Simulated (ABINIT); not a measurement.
SnS2 (Berndtite-2T):

```
Sn S
1.0
     3.63900    0.00000    0.00000
    -1.81950    3.15147    0.00000
     0.00000    0.00000    5.86800
Sn S
1 2
Direct
  0.00000 0.00000 0.00000
  0.66667 0.33333 0.75000
  0.33333 0.66667 0.25000
```

Base run:

```yaml
Program: ABINIT 10.8.3 (patched build)
Functional: RPBE
Potentials_or_basis: JTH PAW PBE v2.0
Cutoff: 707 eV
k_mesh: 8 × 8 × 5
Occupations: fermi-dirac, width 0.05 eV
Spin: no spin polarisation
```

Its results: band gap on the k mesh 1.55 eV, indirect (least direct gap 2.02 eV); pressure 6.1 GPa; largest force 0.274 eV/Å.

**Question.** After a change of settings the same cell gave: band gap on the k mesh 1.44 eV, indirect (least direct gap 1.92 eV); pressure 4.1 GPa; largest force 0.252 eV/Å. Which change was it?
A. functional from RPBE to PBEsol
B. functional from RPBE to PW91
C. functional from RPBE to revPBE
D. functional from RPBE to LDA

**Answer.** B.

PW91 binds more tightly than RPBE, so the same cell stands under less pressure.

Caveats: the PAW data sets were made with another functional, which shifts forces and pressure a little; spin-orbit coupling is left out, which moves the levels of the heavy elements; an odd mesh through Γ misses points on the zone boundary, where band edges often lie; this functional lacks dispersion, which binds the layers, so the pressure and a relaxed spacing across them are unreliable.

Time and hardware: 10 timed runs behind this (inputs of 3 atoms) took 49 to 62 s of wall time each (median 56 s), on one thread of AMD EPYC 9R45 (Zen 5) or Arm Neoverse V2. For example: LDA single point, 49 s; RPBE single point, 55 s; PBE single point, 56 s; PBE band structure, 59 s; PBEsol single point, 62 s; PW91 single point, 62 s. This isn't a like-for-like benchmark. The hosts were shared with other jobs, which can slow a run.
